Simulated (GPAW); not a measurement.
## AgPd: equation of state with PBE

Crystal: AgPd.

```xyz
2
Lattice="1.4119 0.8152 4.6344 -1.4119 0.8152 4.6344 0.0000 -1.6304 4.6344" Properties=species:S:1:pos:R:3 pbc="T T T"
Ag    0.0000    0.0000    0.0000
Pd    0.0000    0.0000    6.9515
```

The cell comes from a database or a generator and needn't be the stable form of this composition.

```json
{
  "Program": "GPAW 26.7.0",
  "Task": "equation of state",
  "Functional": "PBE",
  "Potentials or basis": "GPAW PAW data sets (gpaw-data 1.2.1)",
  "Cutoff": "600 eV",
  "Basis": "pw",
  "k mesh": "11 × 11 × 11",
  "Occupations": "fermi-dirac, width 0.05 eV",
  "Spin": "no spin polarisation",
  "Ranks": "4",
  "Maxiter": "150",
  "Eos scales": "[0.94, 0.96, 0.98, 1.0, 1.02, 1.04, 1.06]"
}
```

* Equilibrium volume: 16.41 Å³/atom
* Bulk modulus at fixed shape and positions: 127 GPa
* Pressure derivative of the bulk modulus: 5.6

Energy against volume, from the lowest point:
```
volume (Å³/atom)  energy (meV/atom)
          15.042              54.31
          15.362              30.29
          15.682              13.83
          16.002               4.00
          16.322               0.00
          16.642               1.13
          16.963               6.76
```

It took 5.4 min on 4 MPI ranks on Arm Neoverse V2, on a shared host, peak memory 0.31 GiB a rank.

Caveat: the cell was scaled at fixed shape and fractional positions, which overstates the stiffness of a crystal with free parameters, most of all of layers and chains; the program warned that so skewed a cell can give wrong results.
